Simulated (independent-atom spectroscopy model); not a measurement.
**Data sheet for MnFeAs from an independent-atom model**

Density 7.344 g/cm³ (from a cell in the Crystallography Open Database); formula mass 186 g/mol; mass fractions Mn 29.6 %, Fe 30.1 %, As 40.3 %.

**Electron-excited X-ray lines.** Simulated for a thin foil from relativistic binary-encounter-Bethe cross sections with tabulated yields, Coster-Kronig feeding and branching; no absorption or detector response. Only a fixed set of main lines is modelled (Kα, Kβ; from Sc Lℓ, Lη, Lα, Lβ1-4,6,15, Lγ1-3; from Gd Mα and Mβ, which are rough), and Siegbahn partners within 80 eV are merged at their weighted mean. Lines under 0.5 % are left out.

Conditions: 120 keV beam, spectrum up to 20 keV.

```
energy (keV)  assignment  relative intensity
       0.556       Mn Lℓ                 8.9
       0.568       Mn Lη                 2.6
       0.615       Fe Lℓ                 8.2
       0.628       Fe Lη                 2.2
       0.637    Mn Lα1,2                66.9
       0.648      Mn Lβ1                20.7
       0.705    Fe Lα1,2                76.7
       0.718      Fe Lβ1                21.9
       0.720    Mn Lβ3,4                 4.1
       0.792    Fe Lβ3,4                 4.4
       1.120       As Lℓ                 4.7
       1.155       As Lη                 1.8
       1.282    As Lα1,2               100.0
       1.317      As Lβ1                42.3
       1.384    As Lβ3,4                 5.9
       5.895    Mn Kα1,2                97.9
       6.400    Fe Kα1,2                96.1
       6.490    Mn Kβ1,3                13.1
       7.058    Fe Kβ1,3                12.9
      10.532    As Kα1,2                72.8
      11.724    As Kβ1,3                10.6
```

**Photoelectron survey.** Simulated without chemical shifts from Dirac-Slater cross sections, dipole angular factors and TPP-2M paths; analyser transmission is flat. The TPP-2M gap parameter is set to 0, which shortens the paths if the solid is an insulator. Listed are full shells bound by more than 14 eV, with kinetic energy above 150 eV and area above 1 % of the strongest (a doublet is listed only if both partners pass the cuts on binding and kinetic energy, and then whole if its stronger partner passes 1 %); Auger lines and the 2s levels of N, O and F are left out, and shallow levels are bands in real solids.

Conditions: photon energy 1486.7 eV, 54.7° between source and analyser.

| binding energy (eV) | assignment | relative intensity |
| --- | --- | --- |
| 41.7 | As 3d | 27.3 |
| 47.2 | Mn 3p | 21.3 |
| 52.7 | Fe 3p | 24.9 |
| 82.3 | Mn 3s | 10.0 |
| 91.3 | Fe 3s | 11.0 |
| 141.2 | As 3p3/2 | 38.5 |
| 146.2 | As 3p1/2 | 19.9 |
| 204.7 | As 3s | 18.4 |
| 638.7 | Mn 2p3/2 | 90.2 |
| 649.9 | Mn 2p1/2 | 46.3 |
| 706.8 | Fe 2p3/2 | 100.0 |
| 719.9 | Fe 2p1/2 | 51.2 |
| 769.1 | Mn 2s | 38.4 |
| 844.6 | Fe 2s | 38.1 |

**X-ray fluorescence.** Calculated with the Sherman equation for a thick sample under monochromatic light: primary fluorescence only, ideal detector. Only a fixed set of main lines is modelled (Kα, Kβ; from Sc Lℓ, Lη, Lα, Lβ1-4,6,15, Lγ1-3; from Gd Mα and Mβ, which are rough), and Siegbahn partners within 80 eV are merged at their weighted mean. Lines under 1 keV or 0.3 % are left out.

Conditions: 30 keV photons, incidence 30°, take-off 60° from the surface.

```
energy (keV)  assignment  relative intensity  depth (μm)
       5.895    Mn Kα1,2                16.6         8.5
       6.400    Fe Kα1,2                25.8          10
       6.490    Mn Kβ1,3                 2.8          11
       7.058    Fe Kβ1,3                 2.1         6.3
      10.532    As Kα1,2               100.0          10
      11.724    As Kβ1,3                18.6          13
      11.864      As Kβ2                0.70          13
```

The depth is the 1/e sampling depth of each line in this geometry.

**Photon attenuation.** Mixture-rule values, computed from tabulated elemental coefficients (Elam et al. 2002): photoabsorption, coherent and incoherent scattering.

| hν (keV) | μ/ρ (cm²/g) | half-value layer (mm) | photo (%) | coherent (%) | incoherent (%) |
| --- | --- | --- | --- | --- | --- |
| 2.88 | 816.0 | 0.00116 | 99.5 | 0.5 | 0.0 |
| 5 | 187.2 | 0.00504 | 98.5 | 1.4 | 0.0 |
| 9.15 | 143.0 | 0.00660 | 98.9 | 1.1 | 0.1 |
| 40 | 4.756 | 0.198 | 93.0 | 4.3 | 2.7 |
| 47.3 | 2.985 | 0.316 | 90.4 | 5.2 | 4.4 |
| 59.54 | 1.597 | 0.591 | 85.2 | 6.6 | 8.2 |
| 100 | 0.4522 | 2.09 | 62.8 | 9.5 | 27.7 |
| 140.5 | 0.2418 | 3.90 | 41.7 | 9.5 | 48.7 |
| 200 | 0.1544 | 6.11 | 22.4 | 7.7 | 69.9 |
| 300 | 0.1108 | 8.51 | 9.4 | 4.9 | 85.7 |
